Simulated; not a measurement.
## Calculated Fe-57 Mössbauer parameters for Cs2MgFeC6N6

Cell: a computed structure from the Materials Project (it need not be an observed phase).

Space group Fm-3m (No. 225); a = 10.4749 Å.

```
site  Wyckoff  site symmetry       x       y       z
  Cs       8c           -43m  0.2500  0.2500  0.2500
  Mg       4b           m-3m  0.5000  0.5000  0.5000
  Fe       4a           m-3m  0.0000  0.0000  0.0000
   C      24e           4m.m  0.5000  0.8203  0.5000
   N      24e           4m.m  0.5000  0.5000  0.7076
```

One atom of each set is listed; the run and its k-mesh use a cell of 16 atoms with edges of 7.41, 7.41, 7.41 Å.

Method: Kohn–Sham DFT, r2SCAN, plane waves and PAW, scalar-relativistic, collinear spin, 500 eV cutoff, Γ-centred 6×6×6 k-points, Fermi–Dirac smearing 0.05 eV. Start moments as typed (μB): 3 on each Fe, none on the rest.

Isomer shifts (against α-Fe) follow from the electron density at the nucleus, δ = α(ρ − ρ₀), with α = -0.330 mm s⁻¹ a₀³ and ρ₀ = 14889.24 a₀⁻³ from a line fitted to 9 measured compounds at this level of theory (rms miss 0.08 mm/s). ΔE_Q = ½eQV_zz(1 + η²/3)^½ with Q = 0.160 b for the 14.4 keV state.

**Question.** Give the isomer shift and quadrupole splitting of each Fe site.

**Answer.** 

```
site  atoms    first shell  ρ − ρ₀ (a₀⁻³)  δ (mm/s)  ΔE_Q (mm/s)  η
  Fe      1  6 C at 1.88 Å           0.70     -0.23         0.00  –
```

The shift of Fe is in the range of low-spin iron, and the site carries no moment.

The largest force is 1.3 eV/Å, so the atoms aren't at the calculated equilibrium and relaxing them would move these values. The program didn't check the stability of this electronic state in full, so a lower one may lie near. The start moments die out, and the run ends without spin. Shifts outside the range of the fitted compounds (-0.1 to 1.5 mm/s for Fe) are extrapolations.

Cost: the run behind this (16 atoms in its input) needed 3.4 min (wall time) on one thread of Arm Neoverse V2. The command was `dft run input.yaml --threads 1 --pin off --max-ram 2560MiB --backend cpu --events-out ev --progress --plain --runs-dir out`. The host was shared, so the time is rough. The program was a development build.
